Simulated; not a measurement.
Input and command of a calculation (plane waves; scalar-relativistic PAW potentials unless the input names others):

```yaml
crystal:
  lattice:
    - [-1.7865467539, 2.4027357366, 2.5729085514]
    - [1.7865467539, -2.4027357366, 2.5729085514]
    - [1.7865467539, 2.4027357366, -2.5729085514]
  atoms:
    - { symbol: Li, position: [0.7385447255, 0.2385447255, 0.5] }
    - { symbol: Li, position: [0.2614552745, 0.7614552745, 0.5] }
    - { symbol: C, position: [0.1307754622, 0.0, 0.1307754622] }
    - { symbol: C, position: [0.8692245378, 0.0, 0.8692245378] }
basis:
  ecutwfc: 420
kpoints:
  mp_grid: { grid: [1, 1, 1] }
hamiltonian:
  xc: pbesol
scf:
  occupations: { method: gaussian, width: 0.05 }
  max_iter: 50
output:
  forces: true
  eigenvalues: true
  stress: true
```

```bash
dft run input.yaml --threads 1 --pin off --max-ram 2560MiB --backend cpu --events-out ev --progress --plain --runs-dir out
```

Abridged log:
```
Basis set: ecut = 420 eV, 865 PW (Γ), exchange–correlation on 54×54×54 points (8 copies of the dense FFT grid, shifted against one another)
Bands: 11, of which v1, the nominal top of the filled ones, is band 7 counted from 1 (6 counted from 0)
Symmetry: 8 space group operations
k-points: 1
SCF iter   1: F=—  HF=-894.853294 eV  |F-HF|=—  |Δ(HF+E_count)|=         —  Δρ=3.85e-2  dr2=8.89e-1  ethr=1.77e-3  ⟨swp⟩=5.0  Hψ=56  notcnv=0
SCF iter   2: F=—  HF=-894.586329 eV  |F-HF|=—  |Δ(HF+E_count)|=   2.67e-1  Δρ=1.62e-2  dr2=1.15e-1  ethr=1.77e-3  ⟨swp⟩=2.0  Hψ=27  notcnv=0
SCF iter   3: F=—  HF=-894.584625 eV  |F-HF|=—  |Δ(HF+E_count)|=   1.70e-3  Δρ=3.35e-3  dr2=3.33e-3  ethr=8.22e-4  ⟨swp⟩=2.0  Hψ=19  notcnv=0
SCF iter   4: F=—  HF=-894.587630 eV  |F-HF|=—  |Δ(HF+E_count)|=   3.01e-3  Δρ=2.37e-4  dr2=9.96e-6  ethr=2.38e-5  ⟨swp⟩=2.0  Hψ=20  notcnv=0
SCF iter   5: F=—  HF=-894.587704 eV  |F-HF|=—  |Δ(HF+E_count)|=   7.36e-5  Δρ=2.88e-5  dr2=3.24e-7  ethr=7.11e-8  ⟨swp⟩=2.0  Hψ=16  notcnv=0
SCF iter   6: F=-894.587704 eV  HF=-894.587704 eV  |F-HF|=3.63e-9  |Δ(HF+E_count)|=   2.68e-8  Δρ=6.00e-6  dr2=1.13e-8  ethr=7.14e-10  ⟨swp⟩=6.0  Hψ=52  notcnv=0
SCF 1 converged in 6 iterations: F = -894.587704 eV  dr2 = 1.13e-8
SCF converged after 6 iterations
Free energy (F): -894.587704 eV
Harris-Foulkes:  -894.587704 eV  (|F-HF|=3.63e-9)
Internal energy: -894.587704 eV  (E = F + TS)
E sigma→0 (E₀):  -894.587704 eV
Fermi energy:    3.657575 eV
--- Forces (eV/Å), atoms counted from 1 ---
  atom   1  Li     0.00000000     0.00000000     0.85646139
  atom   2  Li     0.00000000     0.00000000    -0.85646139
  atom   3  C      0.00000000    -6.16377549     0.00000000
  atom   4  C      0.00000000     6.16377549     0.00000000
--- Stress (GPa, compression-positive) ---
       19.035523       0.000000       0.000000
        0.000000       6.470137       0.000000
        0.000000       0.000000      45.173489
  P = ⅓ Tr σ = 23.5597 GPa (235.597 kbar)
```

Question: What should be changed?

Answer: The fault is one k-point for a small cell (kpoints.mp_grid.grid: [8, 8, 8] → [1, 1, 1], the first being the value of the sound run). Setting it back cures it. The run converged all the same, with an energy at zero smearing 1.1 eV/atom above the reference's, pressure 23.56 GPa, largest force 6.164 eV/Å, gap on the mesh 2.88 eV, so convergence alone doesn't show that an input is right. A reference run from the same start on usual settings converged with pressure 1.20 GPa, largest force 0.047 eV/Å, gap on the mesh 3.23 eV.

The run took 0.45 s on 1 thread of Arm Neoverse V1, on a shared host, peak memory 0.24 GiB.